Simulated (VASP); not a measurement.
## CSO under changes of volume

One of the cells (22.531 Å³/atom); the others are scaled copies at fixed shape and fractional positions:

```
S O C
1.0
     3.15766    1.82307    1.95694
    -3.15766    1.82307    1.95694
     0.00000   -3.64615    1.95694
S O C
1 1 1
Direct
  0.53340 0.53340 0.53340
  0.99841 0.99841 0.99841
  0.79839 0.79839 0.79839
```

The cell comes from a database or a generator and needn't be the stable form of this composition.

```yaml
Program: VASP 6.6.1
Functional: PBEsol
Potentials_or_basis: VASP PAW PBE potentials, release 64 (S, O, C)
Cutoff: 520 eV
k_mesh: 6 × 6 × 6
Occupations: gaussian, width 0.02 eV
Spin: no spin polarisation
```

```csv
volume (Å³/atom),energy over the lowest point (meV/atom),pressure (GPa),gap on the mesh (eV),largest force (eV/Å)
21.630,9.98,3.3,4.87,1.754
22.080,2.73,1.6,4.82,0.863
22.531,0.00,0.1,4.78,0.030
22.981,?,?,?,?
23.432,6.52,-2.5,4.69,1.477
```

Problem. What does the run at 22.981 Å³/atom give?

Solution. Energy over the lowest point 1.40 meV/atom; pressure -1.3 GPa; gap on the mesh 4.74 eV; largest force 0.749 eV/Å.

Worked out: A Birch-Murnaghan fit of order 2 (a polynomial in V^(-2/3)) to the other rows has its minimum at 22.60 Å³/atom with B0 = V·E''(V) = 72 GPa at fixed shape and positions, which overstates the stiffness. It gives 1.40 meV/atom at 22.981 Å³/atom, against the run's 1.40, and -dE/dV = -1.2 GPa, against -1.3. A straight line through the other rows of the gap, of slope -2.23 eV per unit of ln V, gives 4.73 eV, against the run's 4.74.

Energies are extrapolated to zero smearing.

Caveats: the standard files for N, O and F lose accuracy on very short bonds; the PAW data sets were made with another functional, which shifts forces and pressure a little.

A mesh can miss the band edges.

Run times: 5 timed runs behind this (PBEsol equation of state; inputs of 3 atoms) needed 25 to 33 s of wall time each (median 31 s), on one MPI rank of Intel Xeon Platinum 8375C (Ice Lake). Launch command: `mpirun -np 1 vasp_std > vasp.out`. The hosts were shared, so the times are rough.
